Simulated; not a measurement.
NbRu under changes of volume

One of the cells (15.210 Å³/atom); the others are scaled copies at fixed shape and fractional positions:

```
Ru Nb
1.0
     3.00000    0.00000    0.00000
     0.00000    3.00000    0.00000
     0.00000    0.00000    3.38000
Ru Nb
1 1
Direct
  0.50000 0.50000 0.50000
  0.00000 0.00000 0.00000
```

| Item | Value |
| --- | --- |
| Program | unnamed code |
| Functional | PBE0 |
| Potentials or basis | built-in PAW |
| Cutoff | 420 eV (not typed: the program's choice for these potentials) |
| k mesh | 6 × 6 × 6 |
| Occupations | fermi-dirac, width 0.05 eV |
| Spin | no spin polarisation |

```tsv
volume (Å³/atom)	energy over the lowest point (meV/atom)	pressure (GPa)
14.297	97.07	26.2
14.602	53.79	19.0
14.906	?	?
15.210	6.32	6.2
15.514	0.00	0.6
15.818	3.81	-4.5
16.123	16.72	-9.0
```

Question: What does the run at 14.906 Å³/atom give?

Answer: Energy over the lowest point 23.88 meV/atom; pressure 12.4 GPa.

Worked out: A Birch-Murnaghan fit of order 3 (a polynomial in V^(-2/3)) to the other rows has its minimum at 15.55 Å³/atom with B0 = V·E''(V) = 270 GPa and B' = 3.8 at fixed shape and positions, which overstates the stiffness. It gives 23.95 meV/atom at 14.906 Å³/atom, against the run's 23.88, and -dE/dV = 12.4 GPa, against 12.4.

Energies are extrapolated to zero smearing.

Caveats: the PAW data sets come from PBE, with cores solved anew for the run's functional, which leaves a small shift of forces and pressure; the thresholds are loose for stress.

Time and hardware: 7 timed runs behind this (PBE0 single point; inputs of 2 atoms) took 23 to 40 s of wall time each (median 33 s), on one NVIDIA H100 GPU, with 2 threads of AMD EPYC 7R13 (Zen 3). The hosts were shared, so the times are rough. The program was a development build.
